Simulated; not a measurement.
FePt₃: a faulty run and its cure

Someone meant to compute FePt₃ with PBE, plane waves and PAW and wrote this input.

```yaml
crystal:
  lattice:
    - [3.864, 0.0, 0.0]
    - [0.0, 3.864, 0.0]
    - [0.0, 0.0, 3.864]
  atoms:
    - { symbol: Fe, position: [0.0, 0.0, 0.0], spin: 3.6 }
    - { symbol: Pt, position: [0.0, 0.5, 0.5], spin: 0.42 }
    - { symbol: Pt, position: [0.5, 0.0, 0.5], spin: 0.42 }
    - { symbol: Pt, position: [0.5, 0.5, 0.0], spin: 0.42 }
basis:
  ecutwfc: 420
kpoints:
  mp_grid: { grid: [12, 12, 12] }
hamiltonian:
  xc: pbe
scf:
  occupations: { method: gaussian, width: 0.1 }
  max_iter: 2
  convergence: { accept_max_iter: true }
  initial_density: { chi_scale: 0, normalization: atom }
output:
  forces: true
  stress: true
  eigenvalues: true
  populations: true
magnetization:
  spin_polarized: true
```

Command:

```bash
dft run input.yaml --threads 1 --pin off --max-ram 2560MiB --backend cpu --events-out ev --progress --plain --runs-dir out
```

Output, shortened (HF is the Harris–Foulkes energy, dr2 the density residual in eV):

```text
Warning: output.stress: scf.convergence.accept_max_iter lets an SCF close with its threshold on dr2 unmet. What such a close leaves in the stress no threshold then bounds, and a free energy that looks settled does not show it. To mend it, remove scf.convergence.accept_max_iter
Pseudopotential: Fe, paw, valence charge 16, recommended cutoff 420 eV (normal)
Pseudopotential: Pt, paw, valence charge 18, recommended cutoff 420 eV (normal)
Crystal: 4 atoms, lattice volume = 57.691 Å³
Basis set: ecut = 420 eV, 1141 PW (Γ), exchange–correlation on 54×54×54 points (8 copies of the dense FFT grid, shifted against one another)
Bands: 45, of which v1, the nominal top of the filled ones, is band 35 counted from 1 (34 counted from 0)
Symmetry: 48 space group operations
Space group: Pm-3m (ITA 221), of the structure as read, at distance tolerance 3.9e-5 Å
k-points: 84 of 1728
Initial density: superposition of atomic densities
Starting moments: Σ|m| = 4.86 μB on 4 of 4 sites
SCF iter   1: HF=-42050.553507 eV  Δρ=4.50e-2 (↑3.71e-2 ↓4.50e-2) dr2=3.90e0  dr2_m=3.82e-2  M=4.344 μB ∫|m|=4.390 μB
spin=Collinear: Kerker preconditioning applied to the charge; magnetization (m = ρ↑ − ρ↓) channel mixes plain (no charge-response kernel on spin).
SCF iter   2: F=-42017.191949 eV  HF=-42052.622022 eV  Δρ=1.82e-1 (↑5.76e-2 ↓1.82e-1) dr2=3.78e1  dr2_m=3.50e0  M=2.669 μB ∫|m|=2.789 μB
stopped at the declared iteration budget: scf.max_iter = 2 spent with dr2 = 3.8e1 eV against the standard gate 1.0e-7 eV (scf.convergence.accept_max_iter; the run is reported unconverged — every observable carries the unconverged density's error)
SCF 1 stopped at its iteration budget after 2 iterations (unconverged): F = -42017.191949 eV  dr2 = 3.78e1
SCF stopped at the declared iteration budget after 2 iterations (unconverged)
Magnetization: 2.6691 μB (36.3345 up, 33.6655 down)
Absolute magnetization: 2.7894 μB (∫|ρ↑−ρ↓|, with the PAW one-centre terms)
Per-site moments (μB) at R_I (Å): [(1.6632, 1.1270), (0.3477, 1.1270), (0.3477, 1.1270), (0.3477, 1.1270)]
Free energy (F): -42017.191949 eV
E sigma→0 (E₀):  -42017.183045 eV
Entropy (-TS):   -0.017809 eV (-4.452 meV/atom)
Fermi energy:    22.506832 eV
--- Forces (eV/Å), atoms counted from 1 ---
  atom   1  Fe    -0.00000000    -0.00000000     0.00000000
  atom   2  Pt    -0.00000000    -0.00000000     0.00000000
  atom   3  Pt    -0.00000000    -0.00000000    -0.00000000
  atom   4  Pt     0.00000000    -0.00000000     0.00000000
--- Stress (GPa, compression-positive) ---
       33.603132       0.000000      -0.000000
       -0.000000      33.603132       0.000000
       -0.000000       0.000000      33.603132
  P = ⅓ Tr σ = 33.6031 GPa (336.031 kbar)
```

Problem. Which fault does the input hold?
A. Starting moments far too small
B. An unconverged density accepted at the iteration limit
C. Lattice vectors in bohr read as angstrom
D. A functional's name that the program doesn't know
E. An atom listed twice

Solution. B. The numbers come from a density that isn't self-consistent. The cure is a higher limit and no acceptance.

Mended input, as a difference (which also takes the starting density and starting moments of the reference run):

```diff
 crystal:
   atoms:
-    - { symbol: Fe, position: [0.0, 0.0, 0.0], spin: 3.6 }
-    - { symbol: Pt, position: [0.0, 0.5, 0.5], spin: 0.42 }
-    - { symbol: Pt, position: [0.5, 0.0, 0.5], spin: 0.42 }
-    - { symbol: Pt, position: [0.5, 0.5, 0.0], spin: 0.42 }
+    - { symbol: Fe, position: [0.0, 0.0, 0.0], spin: 3.64 }
+    - { symbol: Pt, position: [0.0, 0.5, 0.5], spin: 0.47 }
+    - { symbol: Pt, position: [0.5, 0.0, 0.5], spin: 0.47 }
+    - { symbol: Pt, position: [0.5, 0.5, 0.0], spin: 0.47 }
 scf:
-  max_iter: 2
-  convergence: { accept_max_iter: true }
-  initial_density: { chi_scale: 0, normalization: atom }
```

With the mended input the run converges and gives a pressure of 9.20 GPa, no gap, site moments (μB) Fe +3.27, Pt +0.38 (×3).

The mended run took 36 s on 1 thread of Intel(R) Xeon(R) Processor @ 2.70GHz, on a shared host, peak memory 0.61 GiB.